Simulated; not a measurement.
# Ge-73 fingerprints of the forms of Ge₃N₄

Method: Kohn–Sham DFT, PBE, plane waves and PAW, scalar-relativistic, 420 eV cutoff. Q(Ge-73) = -196.0 mb, I = 9/2. The cells come from the COD and the Materials Project (computed, not necessarily observed phases), with the atoms as given or relaxed (PBE, cell held). Spin–orbit coupling is left out.

Task: Rank the structures by their largest Ge-73 |C_Q|, smallest first.
A. I-43d, 14 atoms in the cell run; Ge site: 4 N at 1.86 Å
B. Fd-3m, 14 atoms in the cell run; Ge sites: (1) 6 N at 2.01 Å. (2) 4 N at 1.92 Å.

Result: A (0.555 MHz), B (1.11 MHz).

Of two timed runs behind this (inputs of 14 atoms), the shorter took 2.7 s of wall time and the longer 22 s, on 1 to 4 threads of AMD EPYC 9R45 (Zen 5) or Arm Neoverse V2. The hosts were shared, and the program was a development build.
